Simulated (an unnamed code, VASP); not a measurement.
**Two plane-wave programs on Co**

Contents of INCAR:

```
SYSTEM = Co
PREC = Accurate
ENCUT = 520
EDIFF = 1E-6
ISMEAR = -1
SIGMA = 0.08
LREAL = .False.
LASPH = .True.
NELM = 100
ALGO = Normal
ISIF = 2
LWAVE = .False.
LCHARG = .True.
GGA = PE
LELF = .True.
LVHAR = .True.
NBANDS = 16
```

Contents of KPOINTS:

```
regular mesh
0
Gamma
  17 17 17
  0 0 0
```

File POSCAR:

```
Co
1.0
    0.0000000000      1.7721000000      1.7721000000
   -1.7721000000      1.7721000000      0.0000000000
   -1.7721000000     -1.7721000000      3.5442000000
Co
2
Direct
    0.0000000000      0.0000000000      0.0000000000
    0.0000000000      0.5000000000      0.5000000000
```

Input for the unnamed code:

```yaml
crystal:
  lattice:
    - [0.0, 1.7721, 1.7721]
    - [-1.7721, 1.7721, 0.0]
    - [-1.7721, -1.7721, 3.5442]
  atoms:
    - { symbol: Co, position: [0.0, 0.0, 0.0] }
    - { symbol: Co, position: [0.0, 0.5, 0.5] }
kpoints:
  mp_grid: { grid: [17, 17, 17] }
scf:
  occupations: { method: fermi_dirac, width: 0.08 }
  lower_state_search: "off"
hamiltonian:
  xc: pbe
  pseudopotentials: { kind: paw }
output:
  forces: true
  stress: true
  eigenvalues: true
  write_density: true
  write_potential: true
  elf: true
  volumetric_format: npy
```

Alike in both runs: task single point; functional PBE; k mesh 17 × 17 × 17; occupations fermi-dirac, width 0.08 eV; no spin polarisation.

|  | VASP | unnamed code |
| --- | --- | --- |
| version | VASP 6.6.1 | unnamed code |
| potentials or method | VASP PAW PBE potentials, release 64 (Co) | PAW with the unnamed code's default frozen-core files, scalar-relativistic |
| plane-wave cutoff (eV) | 520 | 420 |
| valence electrons in the cell | 18 | 34 |

```csv
,VASP,unnamed code,unnamed code less VASP
pressure (GPa),-16.2,-15.9,+0.27
```

The two sets of potentials don't hold the same shells in valence.

Caveats: so large a pressure means that the cell lies far from this level's equilibrium, or that cutoff or potentials fall short (VASP); the run has no spin polarisation. Spin polarisation is off, so any magnetic state and its effect on volume and gap are missing.

Run times:

- unnamed code: 18 s of wall time on 1 thread of an Intel Xeon Platinum 8259CL (Skylake/Cascade Lake), started by `dft run input.yaml --threads 1 --pin off --max-ram 3072MiB --backend cpu --events-out ev --progress --plain --runs-dir out`.

Each run was timed once on a host shared with other jobs, which can slow it. A time includes anything else that the run computed. The unnamed code was a development build. These times show the scale of the cost.
